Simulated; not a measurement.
The cell is LaRhO3 (Pnma) from a database structure; cell and atoms were relaxed with r2SCAN. It is orthorhombic, Pnma (No. 62); conventional cell a = 5.750 Å, b = 7.903 Å, c = 5.518 Å, 12.54 Å³ an atom. La has 8 O at 2.36–2.76 Å; Rh has 6 O at 2.05–2.08 Å; O has 2 Rh at 2.07–2.08 Å and 3 La at 2.40–2.76 Å; O has 2 Rh at 2.05 Å and 2 La at 2.36–2.46 Å.

3 runs of a plane-wave code on this cell differ in the functional (and in the settings that go with it). Levels are in eV from each run's valence top; v1 is the last filled band, c1 the first empty one.

Run A, mean stress +3.3 GPa (compression positive):
```tsv
point	v4	v3	v2	v1	c1	c2
Γ	-0.62	-0.48	-0.22	0.00	0.57	0.61
X	-0.65	-0.65	-0.28	-0.28	0.81	0.81
S	-0.68	-0.68	-0.68	-0.68	1.71	1.71
Y	-0.37	-0.37	-0.23	-0.23	0.59	0.59
Z	-0.66	-0.66	-0.23	-0.23	0.87	0.87
U	-0.38	-0.38	-0.19	-0.19	0.62	0.62
```

Run B, mean stress 0.0 GPa (compression positive):
```tsv
point	v4	v3	v2	v1	c1	c2
Γ	-0.65	-0.49	-0.21	0.00	0.84	0.88
X	-0.67	-0.67	-0.29	-0.29	1.19	1.19
S	-0.68	-0.68	-0.68	-0.68	2.14	2.14
Y	-0.37	-0.37	-0.24	-0.24	0.86	0.86
Z	-0.65	-0.65	-0.24	-0.24	1.24	1.24
U	-0.39	-0.39	-0.21	-0.21	0.91	0.91
```

Run C, mean stress -2.9 GPa (compression positive):
```tsv
point	v4	v3	v2	v1	c1	c2
Γ	-0.56	-0.49	-0.15	0.00	2.13	2.17
X	-0.67	-0.67	-0.33	-0.33	2.65	2.65
S	-0.65	-0.65	-0.65	-0.65	3.69	3.69
Y	-0.36	-0.36	-0.26	-0.26	2.15	2.15
Z	-0.65	-0.65	-0.24	-0.24	2.68	2.68
U	-0.37	-0.37	-0.24	-0.24	2.22	2.22
```

Problem. Match the runs to PBE, r2SCAN, HSE06.

Solution. A is PBE, B is r2SCAN, C is HSE06. In order of the gap: PBE 0.57, r2SCAN 0.84, HSE06 2.13 eV. The stress vanishes for r2SCAN, which relaxed the cell.

Calculated for a static, non-magnetic cell.

Spin-orbit coupling is left out.

The stress of a hybrid is loosely converged in these runs.

The meshes of the hybrids are coarse, so their gaps aren't converged to the digits shown.

Wall-clock times with 20 atoms in the input: r2SCAN single point, 8.2 s; PBE band structure, 14 s; PBE relaxation, 32 s; r2SCAN relaxation, 36 s; HSE06 single point, 3 min. They ran on one NVIDIA H100 GPU, with 2 threads of AMD EPYC 7R13 (Zen 3). The times give a sense of scale, and aren't a controlled comparison. The hosts were shared, so the times are rough. The program was a development build.
